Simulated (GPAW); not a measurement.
Runs of GPAW 26.7.0 on TiAg. The structure is tetragonal, space group P4/nmm (No. 129). The conventional cell has a = 2.904 Å, b = 2.904 Å, c = 8.133 Å, α = 90.00°, β = 90.00°, γ = 90.00°. Around Ag (site symmetry 4mm) lie 8 Ag at 2.90 to 2.91 Å and 4 Ti at 2.93 Å. Ti (site symmetry 4mm) has 8 Ti at 2.79 to 2.90 Å and 4 Ag at 2.93 Å as nearest neighbours. The cell comes from a database or a generator and needn't be the stable form of this composition.

```tsv
level	gap on the mesh (eV)	pressure (GPa)	relaxed volume (Å³/atom)	largest force (eV/Å)
PBEsol+D4	none	0.0	16.34	0.01
PBEsol+D3(BJ)	none	0.0	(b)	0.02
PBEsol+D3(BJ)+ATM	none	0.0	16.05	0.01
PBEsol+D3	none	-0.1	15.96	-
PBEsol	none	0.0	(a)	-
```

Alike in all rows: task relaxation of cell and atoms; potentials or basis PAW data sets generated in the run's folder for this functional, pw; no spin polarisation; cell relaxed; k mesh 6 × 6 × 3; cutoff (eV) 600; smearing fermi-dirac 0.05 eV; the mesh is coarse, so values aren't converged.

Estimate the missing entries.

(a) 16.61; (b) 15.85.

Caveats: all runs use coarse meshes; the real-space grid changes only in steps as the cell moves; pairwise dispersion overbinds metals, which lowers pressure and volume (some runs).

A k mesh can miss the band edges, and the runs leave out spin-orbit coupling on Ag.

A gap of «none» marks a metal or a gap under the smearing width.

Time and hardware: 5 timed runs behind this (inputs of 4 atoms) took 4.5 to 12 min of wall time each (median 5.2 min), on one thread of Arm Neoverse V1. For example: PBEsol+D3(BJ) cell relaxation, 4.5 min; PBEsol cell relaxation, 5.1 min; PBEsol+D4 cell relaxation, 5.2 min; PBEsol+D3 cell relaxation, 12 min. Each time covers all that its run computed. The hosts were shared with other jobs.
